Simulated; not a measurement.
## K2BrCl: what symmetry allows forces and stress to be

```xyz
4
Lattice="2.1913 1.4973 7.2737 -2.2160 1.6798 7.2490 0.1457 -2.3983 7.1240" Properties=species:S:1:pos:R:3 pbc="T T T"
K     0.1659    0.5796   16.1849
K    -0.0450    0.1993    5.4618
Br    0.0605    0.3894   10.8233
Cl    0.0000    0.0000    0.0000
```

These are results of DFT PBE, scalar-relativistic, plane waves, PAW, not measurements.

Settings: cutoff 420 eV, Γ-centred mesh 6×6×6 on the computed 4-atom cell, Gaussian smearing of 0.02 eV; no spin polarisation.

This distorted cell has space group P-1, with 2 operations.

Question: Without a calculation: in which directions can each atom feel a force?

Answer: A force must be left unchanged by every operation that keeps its atom in place, so it lies in the space that those operations leave fixed. Atoms that the group maps onto each other feel forces of one size.
```tsv
atom	site symmetry	operations at the site	equivalent to atom	allowed force (Cartesian)
K1	1	1	1	any direction
K2	1	1	1	any direction
Br3	-1	2	3	none
Cl4	-1	2	4	none
```

That leaves 3 independent force components of 12. A relaxation in this cell that keeps the symmetry moves the atoms in these directions alone.

Question: And the stress tensor?

Answer: It must be invariant under the point group, which leaves 6 independent components.

Question: Do the computed values obey this?

Answer: Yes. Forces (eV/Å):
```
K1  -0.145  0.009 -0.179
K2   0.145 -0.009  0.179
Br3  0.000  0.000  0.000
Cl4  0.000  0.000  0.000
```

Stress (GPa, compression positive, xx yy zz yz xz xy): 1.81 2.00 2.29 -0.80 0.50 0.77. The program imposes the same operations on density, forces and stress, so this confirms the analysis and is no independent test of the calculation.

The PBE single point behind this (4 atoms in its input) needed 7.3 s of wall time on one thread (processor not recorded). The program was a development build.
